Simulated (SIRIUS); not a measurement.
# Th (Im-3m) in SIRIUS: further runs, part 2 of 2

SIRIUS 7.10.0. Earlier steps stand in the parts before.

### Step 3. Single point, PBE

File sirius.json:

```json
{
  "control": {
    "processing_unit": "cpu",
    "verbosity": 2,
    "num_bands_to_print": 19,
    "print_forces": true,
    "print_stress": true
  },
  "parameters": {
    "electronic_structure_method": "pseudopotential",
    "xc_functionals": ["XC_GGA_X_PBE", "XC_GGA_C_PBE"],
    "gk_cutoff": 8.4,
    "pw_cutoff": 16.8,
    "ngridk": [9, 9, 9],
    "shiftk": [0, 0, 0],
    "smearing": "fermi_dirac",
    "smearing_width": 0.0018374661,
    "num_bands": 19,
    "num_mag_dims": 0,
    "num_dft_iter": 100,
    "energy_tol": 1e-08,
    "density_tol": 1e-06
  },
  "iterative_solver": {
    "type": "davidson",
    "min_tolerance": 1e-09,
    "tolerance_scale": [0.1, 0.25]
  },
  "mixer": {
    "type": "anderson",
    "beta": 0.7,
    "max_history": 8
  },
  "settings": {
    "tol_ne": 1e-10,
    "pseudo_grid_cutoff": 6.5
  },
  "unit_cell": {
    "lattice_vectors": [
      [-3.883387186106, 3.883387186106, 3.883387186106],
      [3.883387186106, -3.883387186106, 3.883387186106],
      [3.883387186106, 3.883387186106, -3.883387186106]
    ],
    "atom_coordinate_units": "lattice",
    "atom_types": ["Th"],
    "atom_files": {
      "Th": "Th.json"
    },
    "atoms": {
      "Th": [
        [0.0, 0.0, 0.0]
      ]
    }
  }
}
```

Potentials or basis: in-house norm-conserving actinide files, PBE (scalar relativistic).

Run with:

```sh
> upf_to_json Th.upf
> OMP_NUM_THREADS=1 sirius.scf --input=sirius.json --output=out.json --task=0
```

Standard output:

```text
[... set-up lines left out ...]
[find] | SCF iteration   1 out of 100|
[find] +------------------------------+
[diagonalize] iterative solver tolerance (occupied, empty): 0.000247031 0.000247031
[diagonalize] average number of iterations: 2.2
[... band energies of this cycle ...]
[find] Charges and magnetic moments
[find] --------------------------------------------------------------------------------
[find] total charge          : 22.000000
[find] Energy
[find] --------------------------------------------------------------------------------
[find] valence_eval_sum               :     -23.83691602
[find] <rho|V^{XC}>                   :     -18.73058357
[find] <rho|E^{XC}>                   :     -17.97791425
[find] <mag|B^{XC}>                   :       0.00000000
[find] <rho|V^{H}>                    :      74.21613790
[find] one-electron contribution      :     -79.32247034 (Ha),    -158.64494068 (Ry)
[find] hartree contribution           :      37.10806895
[find] xc contribution                :     -17.97791425
[find] ewald contribution             :    -113.39256847
[find] PAW contribution               :       0.00000000
[find] smearing (-TS)                 :      -0.00080346
[find] SCF correction                 :       0.12600269
[find] Total energy                   :    -173.45888142 (Ha),    -346.91776284 (Ry)
[find] Free energy (E-TS)             :    -173.45968489 (Ha),    -346.91936977 (Ry)
[find] band gap (eV)                  :       0.00000000
[find] Efermi                         :       0.63634353
[find] iteration : 1, RMS : 8.844431014840e-04, energy difference : -2.485656820284e-03
[find] Hartree energy of density residual : 7.426463846604e-05
[find] | SCF iteration   2 out of 100|
[diagonalize] iterative solver tolerance (occupied, empty): 6.17577e-05 6.17577e-05
[diagonalize] average number of iterations: 2.34286
[... levels, occupations and energy terms ...]
[find] Total energy                   :    -173.45908282 (Ha),    -346.91816563 (Ry)
[find] Free energy (E-TS)             :    -173.45987088 (Ha),    -346.91974175 (Ry)
[find] band gap (eV)                  :       0.00000000
[find] Efermi                         :       0.63762197
[find] iteration : 2, RMS : 1.940184245947e-04, energy difference : -2.013943210386e-04
[find] Hartree energy of density residual : 1.303840803880e-07
[find] | SCF iteration   3 out of 100|
[... 106 lines left out ...]
[find] converged after 11 SCF iterations!
[find] Charges and magnetic moments
[find] --------------------------------------------------------------------------------
[find] total charge          : 22.000000
[find] Energy
[find] --------------------------------------------------------------------------------
[find] valence_eval_sum               :     -23.71801538
[find] <rho|V^{XC}>                   :     -18.73010627
[find] <rho|E^{XC}>                   :     -17.97755318
[find] <mag|B^{XC}>                   :       0.00000000
[find] <rho|V^{H}>                    :      74.20214039
[find] one-electron contribution      :     -79.19004950 (Ha),    -158.38009901 (Ry)
[find] hartree contribution           :      37.10107020
[find] xc contribution                :     -17.97755318
[find] ewald contribution             :    -113.39256847
[find] PAW contribution               :       0.00000000
[find] smearing (-TS)                 :      -0.00078929
[find] SCF correction                 :      -0.00000353
[find] Total energy                   :    -173.45910448 (Ha),    -346.91820897 (Ry)
[find] Free energy (E-TS)             :    -173.45989377 (Ha),    -346.91978754 (Ry)
[find] band gap (eV)                  :       0.00000000
[find] Efermi                         :       0.63750201
[ground_state] === stress tensor components [kbar] ===
[ground_state] === stress_kin ===
[ground_state] -51671.609401   -0.000000   -0.000000
[ground_state]    -0.000000-51671.609401    0.000000
[ground_state]    -0.000000    0.000000-51671.609401
[ground_state] === stress_har ===
[ground_state] -15532.119280   -0.000000   -0.000000
[ground_state]    -0.000000-15532.119280    0.000000
[ground_state]    -0.000000    0.000000-15532.119280
[ground_state] === stress_ewald ===
[ground_state] 47471.053789    0.000000    0.000000
[ground_state]     0.00000047471.053789   -0.000000
[ground_state]     0.000000   -0.00000047471.053789
[ground_state] === stress_vloc ===
[ground_state]  2824.973536    0.000000    0.000000
[ground_state]     0.000000 2824.973536   -0.000000
[ground_state]     0.000000   -0.000000 2824.973536
[ground_state] === stress_xc ===
[ground_state]  1155.893790    0.000000    0.000000
[ground_state]     0.000000 1155.893790   -0.000000
[ground_state]     0.000000   -0.000000 1155.893790
[ground_state] === stress_core ===
[ground_state]  5463.517792    0.000000    0.000000
[ground_state]     0.000000 5463.517792   -0.000000
[ground_state]     0.000000   -0.000000 5463.517792
[ground_state] === stress_nonloc ===
[ground_state] 10322.479329    0.000000    0.000000
[ground_state]     0.00000010322.479329   -0.000000
[ground_state]     0.000000   -0.00000010322.479329
[ground_state] === stress_us_nl ===
[ground_state] 10322.479329    0.000000    0.000000
[ground_state]     0.00000010322.479329   -0.000000
[ground_state]     0.000000   -0.00000010322.479329
[ground_state] === stress_total ===
[ground_state]    34.189557    0.000000   -0.000000
[ground_state]     0.000000   34.189557   -0.000000
[ground_state]    -0.000000   -0.000000   34.189557
[ground_state] ==== total Forces in Ha/bohr =====
[ground_state] atom:    0, force:       0.0000000      0.0000000      0.0000000
[ground_state] ==== ultrasoft contribution from Qij =====
[ground_state] atom:    0, force:       0.0000000      0.0000000      0.0000000
[ground_state] ==== non-local contribution from Beta-projector =====
[ground_state] atom:    0, force:       0.0000000      0.0000000      0.0000000
[ground_state] ==== contribution from local potential =====
[ground_state] atom:    0, force:       0.0000000      0.0000000      0.0000000
[ground_state] ==== contribution from core density =====
[ground_state] atom:    0, force:       0.0000000      0.0000000      0.0000000
[ground_state] ==== Ewald forces from ions =====
[ground_state] atom:    0, force:       0.0000000      0.0000000      0.0000000
[~DFT_ground_state] local op. applied: 16652
[~DFT_ground_state] evp. work count: 3585.31
[~DFT_ground_state] number of iterative solver steps: 1067
```

What came out:

* Free energy: -4720.0842 eV
* Pressure: -3.4 GPa
* Band gap on the k mesh: none (metal or under the smearing width)

Caveat: spin-orbit coupling is left out, which moves the levels of the heavy elements.

### Step 4. Single point, PBE

sirius.json is that of step 3.

Run with:

```sh
> upf_to_json Th.upf
> OMP_NUM_THREADS=1 sirius.scf --input=sirius.json --output=out.json --task=0
```

It converged, with:

```yaml
Free_energy: -4720.0842 eV
Pressure: -3.4 GPa
Band_gap_on_the_k_mesh: none (metal or under the smearing width)
```

Caveat: spin-orbit coupling is left out, which moves the levels of the heavy elements.
